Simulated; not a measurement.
# A run on GeSbTe3 that went wrong

Intended: GeSbTe3, PBEsol, plane waves and PAW. The input:

```yaml
crystal:
  lattice:
    - [2.1034800504, 1.2144447733, 9.8714625907]
    - [-2.1034800504, 1.2144447733, 9.8714625907]
    - [0.0, -2.4288895466, 9.8714625907]
  atoms:
    - { symbol: Ge, position: [0.597823, 0.597823, 0.597823] }
    - { symbol: Sb, position: [0.3977, 0.3977, 0.3977] }
    - { symbol: Te, position: [0.99836, 0.99836, 0.99836] }
    - { symbol: Te, position: [0.792575, 0.792575, 0.792575] }
    - { symbol: Te, position: [0.213543, 0.213543, 0.213543] }
basis:
  ecutwfc: 420
kpoints:
  mp_grid: { grid: [1, 1, 1] }
hamiltonian:
  xc: pbesol
scf:
  occupations: { method: gaussian, width: 0.1 }
output:
  forces: true
  stress: true
  eigenvalues: true
```

Command:

```bash
dft run input.yaml --threads 1 --pin off --max-ram 2560MiB --backend cpu --events-out ev --progress --plain --runs-dir out
```

Output, shortened (HF is the Harris–Foulkes energy, dr2 the density residual in eV):

```text
Crystal: 5 atoms, lattice volume = 151.303 Å³
Basis set: ecut = 420 eV, 2913 PW (Γ), FFT grids on a1−a3, a2−a3, a3, exchange–correlation on 60×60×144 points (8 copies of the dense FFT grid, shifted against one another)
Bands: 47, of which v1, the nominal top of the filled ones, is band 39 counted from 1 (38 counted from 0)
Symmetry: 6 space group operations
Space group: R3m (ITA 160), of the structure as read, at distance tolerance 5.3e-5 Å
k-points: 1
PAW frozen core: Ge, regenerated for the run's functional, and the local potential with it (the file was generated under x = pbe(κ = 0.804, μ = 0.2195), c = pbe(β = 0.0667))
PAW frozen core: Sb, regenerated for the run's functional, and the local potential with it (the file was generated under x = pbe(κ = 0.804, μ = 0.2195), c = pbe(β = 0.0667))
PAW frozen core: Te, regenerated for the run's functional, and the local potential with it (the file was generated under x = pbe(κ = 0.804, μ = 0.2195), c = pbe(β = 0.0667))
Initial density: superposition of atomic densities, corrected by the library's trained network
SCF iter   1: HF=-31345.794969 eV  Δρ=2.73e-2  dr2=2.02e0
SCF iter   2: HF=-31345.414167 eV  Δρ=1.70e-2  dr2=8.03e-1
SCF iter   3: HF=-31345.276137 eV  Δρ=4.17e-3  dr2=4.86e-2
SCF iter   4: HF=-31345.290362 eV  Δρ=1.25e-3  dr2=3.57e-3
   ...
automatic band count: iteration 7 solves 46 bands in place of 47: the levels show a gap, and the empty bands left out lie too high to hold charge; the band table lists the bands solved (type scf.n_extra_bands for more)
SCF iter   8: HF=-31345.295611 eV  Δρ=2.99e-5  dr2=2.38e-6
SCF iter   9: HF=-31345.295613 eV  Δρ=9.96e-6  dr2=4.12e-7
SCF iter  10: F=-31345.295613 eV  HF=-31345.295613 eV  Δρ=3.14e-6  dr2=2.76e-8
SCF 1 converged in 10 iterations: F = -31345.295613 eV  dr2 = 2.76e-8
SCF converged after 10 iterations
Free energy (F): -31345.295613 eV
E sigma→0 (E₀):  -31345.264411 eV
Entropy (-TS):   -0.062404 eV (-12.481 meV/atom)
Fermi energy:    9.977489 eV
--- Forces (eV/Å), atoms counted from 1 ---
  atom   1  Ge     0.00000000    -0.00000000    -1.94653226
  atom   2  Sb     0.00000000     0.00000000     0.13230383
  atom   3  Te     0.00000000     0.00000000     1.09004277
  atom   4  Te     0.00000000    -0.00000000    -1.42534597
  atom   5  Te     0.00000000     0.00000000     2.14949275
--- Stress (GPa, compression-positive) ---
       46.437183       0.000000      -0.000000
        0.000000      46.437183       0.000000
        0.000000       0.000000       2.264922
  P = ⅓ Tr σ = 31.7131 GPa (317.131 kbar)
```

Problem. Which fault does the input hold?
A. Plain mixing at a large step in a long cell
B. One k-point for a metal
C. Spin-orbit coupling without non-collinear spin
D. Starting moments without spin polarisation
E. A total moment locked at a wrong value

Solution. B. One point can't sample a Fermi surface. The cure is a converged mesh.

Mended input, as a difference:

```diff
 kpoints:
-  mp_grid: { grid: [1, 1, 1] }
+  mp_grid: { grid: [12, 12, 12] }
```

With the mended input the run converges and gives a pressure of -2.42 GPa, a largest force of 0.202 eV/Å, no gap. The faulty run's energy lay 4.23 eV per atom higher.

Time of the mended run: 84 s on 1 thread of Oxide Virtual Turin-like Processor (Zen 5) (shared host), peak memory 1.1 GiB.